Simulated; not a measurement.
# TaRu: a sublattice displacement scan

The task, for TaRu: measure how stiffly every Ta atom is held.

Method: DFT PBEsol, scalar-relativistic, plane waves, PAW.

### Step 1. The system as given

It takes space group Pm-3m (No. 221, cubic). The conventional cell has a = 3.187 Å, b = 3.187 Å, c = 3.187 Å, α = 90.00°, β = 90.00°, γ = 90.00°. Around Ta (site symmetry m-3m) lie 8 Ru at 2.76 Å. Ru (site symmetry m-3m) has 8 Ta at 2.76 Å in its first shell of neighbours.

Structure file:

```cif
data_structure
_symmetry_space_group_name_H-M 'Pm-3m'
_symmetry_Int_Tables_number 221
_cell_length_a 3.1870
_cell_length_b 3.1870
_cell_length_c 3.1870
_cell_angle_alpha 90.000
_cell_angle_beta 90.000
_cell_angle_gamma 90.000
_cell_volume 32.37
loop_
_atom_site_label
_atom_site_type_symbol
_atom_site_symmetry_multiplicity
_atom_site_Wyckoff_symbol
_atom_site_fract_x
_atom_site_fract_y
_atom_site_fract_z
_atom_site_occupancy
Ta1 Ta 1 b 0.50000 0.50000 0.50000 1
Ru1 Ru 1 a 0.00000 0.00000 0.00000 1
```

The cell is taken as given, not relaxed at this level.

### Step 2. The reference cell

The reference gives a free energy of -15623.4839 eV, pressure -10.98 GPa, largest force 0.000 eV/Å and gap on the mesh none (metal). It was computed beforehand with the settings of the runs below.

### Step 3. The scan: a sublattice displacement scan

Every Ta atom is moved by x along the Cartesian unit vector (0.707, 0.707, 0.000); the cell and all other atoms stay fixed. Forces below are components along that vector, summed over the moved atoms.

### Step 4. x = -0.100 Å

input.yaml

```yaml
crystal:
  lattice:
    - [3.187, 0.0, 0.0]
    - [0.0, 3.187, 0.0]
    - [0.0, 0.0, 3.187]
  atoms:
    - { symbol: Ta, position: [0.4778127775, 0.4778127775, 0.5] }
    - { symbol: Ru, position: [0.0, 0.0, 0.0] }
basis:
  ecutwfc: 420
kpoints:
  mp_grid: { grid: [16, 16, 16] }
hamiltonian:
  xc: pbesol
scf:
  occupations: { method: gaussian, width: 0.15 }
output:
  forces: true
  stress: true
  eigenvalues: true
  write_density: true
  write_potential: true
  elf: true
  volumetric_format: npy
```

Run with:

```sh
$ dft run input.yaml --threads 1 --pin off --max-ram 2560MiB --backend cpu --events-out ev --progress --plain --runs-dir out
```

### Step 5. Point x = 0.075 Å

input.yaml: that of step 4 with these lines changed.

```diff
@@ -6,3 +6,3 @@
   atoms:
-    - { symbol: Ta, position: [0.4778127775, 0.4778127775, 0.5] }
+    - { symbol: Ta, position: [0.5166404169, 0.5166404169, 0.5] }
     - { symbol: Ru, position: [0.0, 0.0, 0.0] }
@@ -20,5 +20 @@
   eigenvalues: true
-  write_density: true
-  write_potential: true
-  elf: true
-  volumetric_format: npy
```

### Step 6. At x = -0.050 Å

input.yaml: that of step 5 with these lines changed.

```diff
@@ -6,3 +6,3 @@
   atoms:
-    - { symbol: Ta, position: [0.5166404169, 0.5166404169, 0.5] }
+    - { symbol: Ta, position: [0.4889063887, 0.4889063887, 0.5] }
     - { symbol: Ru, position: [0.0, 0.0, 0.0] }
```

### Step 7. Point x = 0.025 Å

input.yaml: that of step 6 with these lines changed.

```diff
@@ -6,3 +6,3 @@
   atoms:
-    - { symbol: Ta, position: [0.4889063887, 0.4889063887, 0.5] }
+    - { symbol: Ta, position: [0.5055468056, 0.5055468056, 0.5] }
     - { symbol: Ru, position: [0.0, 0.0, 0.0] }
```

### Step 8. At x = 0.087 Å

input.yaml: that of step 7 with these lines changed.

```diff
@@ -6,3 +6,3 @@
   atoms:
-    - { symbol: Ta, position: [0.5055468056, 0.5055468056, 0.5] }
+    - { symbol: Ta, position: [0.5194138197, 0.5194138197, 0.5] }
     - { symbol: Ru, position: [0.0, 0.0, 0.0] }
```

### Step 9. x = 0.062 Å

input.yaml: that of step 8 with these lines changed.

```diff
@@ -6,3 +6,3 @@
   atoms:
-    - { symbol: Ta, position: [0.5194138197, 0.5194138197, 0.5] }
+    - { symbol: Ta, position: [0.5138670141, 0.5138670141, 0.5] }
     - { symbol: Ru, position: [0.0, 0.0, 0.0] }
@@ -20 +20,5 @@
   eigenvalues: true
+  write_density: true
+  write_potential: true
+  elf: true
+  volumetric_format: npy
```

### Step 10. x = 0.037 Å

input.yaml: that of step 9 with these lines changed.

```diff
@@ -6,3 +6,3 @@
   atoms:
-    - { symbol: Ta, position: [0.5138670141, 0.5138670141, 0.5] }
+    - { symbol: Ta, position: [0.5083202084, 0.5083202084, 0.5] }
     - { symbol: Ru, position: [0.0, 0.0, 0.0] }
@@ -20,5 +20 @@
   eigenvalues: true
-  write_density: true
-  write_potential: true
-  elf: true
-  volumetric_format: npy
```

### Step 11. At x = 0.013 Å

input.yaml: that of step 10 with these lines changed.

```diff
@@ -6,3 +6,3 @@
   atoms:
-    - { symbol: Ta, position: [0.5083202084, 0.5083202084, 0.5] }
+    - { symbol: Ta, position: [0.5027734028, 0.5027734028, 0.5] }
     - { symbol: Ru, position: [0.0, 0.0, 0.0] }
```

(Steps that only read results are left out.)

Before running it: what results should come out?

**Answer**, as computed:

| quantity | value |
| --- | --- |
| force constant along x, from the points at -0.050, 0 and 0.013 Å | 3.51 eV/Å² |

In words: Near the site the force constant is 3.51 eV/Å². No sampled point lies below the undisturbed cell. Spin-orbit coupling is left out for Ta.

Cost: 9 of the runs behind this (PBEsol single point; inputs of 2 atoms) needed 6.8 to 52 s of wall time each (median 44 s), on one thread of Arm Neoverse V1. The hosts were shared with other jobs. The program was a development build.
